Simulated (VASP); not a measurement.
Set up this calculation in VASP 6.6.1, as the native input.

```yaml
Task: relaxation of cell and atoms
Functional: PBE
Dispersion: D3(BJ)
Potentials_or_basis: VASP PAW PBE potentials, release 64 (Ba_sv, O)
Cutoff: 600 eV
k_mesh: 10 × 10 × 10
Occupations: gaussian, width 0.03 eV
Spin: no spin polarisation
Further_INCAR_settings: ALGO = Normal; EDIFF = 1e-07; IBRION = 2; EDIFFG = -0.005; NSW = 90; ISIF = 3
```

The structure of BaO2 lies in POSCAR:

```
BaO2                                    
1.0
   -1.9183838381      1.9183838381      3.4514565709
    1.9183838381     -1.9183838381      3.4514565709
    1.9183838381      1.9183838381     -3.4514565709
  Ba              O             
     1     2
Direct
     0.0000000000000000    0.0000000000000000    0.0000000000000000
     0.3913851843820421    0.3913851843820421    0.0000000000000000
     0.6086148156179580    0.6086148156179580    0.0000000000000000
```

These files were run (other wordings do the same):

INCAR

```
SYSTEM = BaO2
PREC = Accurate
ENCUT = 600
EDIFF = 1E-7
ISMEAR = 0
SIGMA = 0.03
LREAL = .FALSE.
LASPH = .TRUE.
NELM = 80
ALGO = Normal
ISIF = 3
LWAVE = .FALSE.
LCHARG = .FALSE.
GGA = PE
IVDW = 12
IBRION = 2
NSW = 90
EDIFFG = -0.005
```

KPOINTS

```
regular mesh
0
G
  10 10 10
  0 0 0
```

Potentials or basis: VASP PAW PBE potentials, release 64 (Ba_sv, O).

The run is started by

```sh
$ cat potpaw_PBE.64/Ba_sv/POTCAR potpaw_PBE.64/O/POTCAR > POTCAR
$ mpirun -np 1 vasp_std > vasp.out
```

Results of the run:

```json
{
 "Pressure after relaxing": "0.0 GPa",
 "Band gap on the k mesh": "2.24 eV, direct",
 "Dispersion energy per atom": "-0.178 eV"
}
```

Caveat: the relaxation stopped at its first step, so nothing moved; spin-orbit coupling is left out, which moves the levels of the heavy elements.

Wall time 2.1 min on 1 thread of Intel(R) Xeon(R) Platinum 8488C (Sapphire Rapids), on a shared host, peak memory 0.27 GiB.
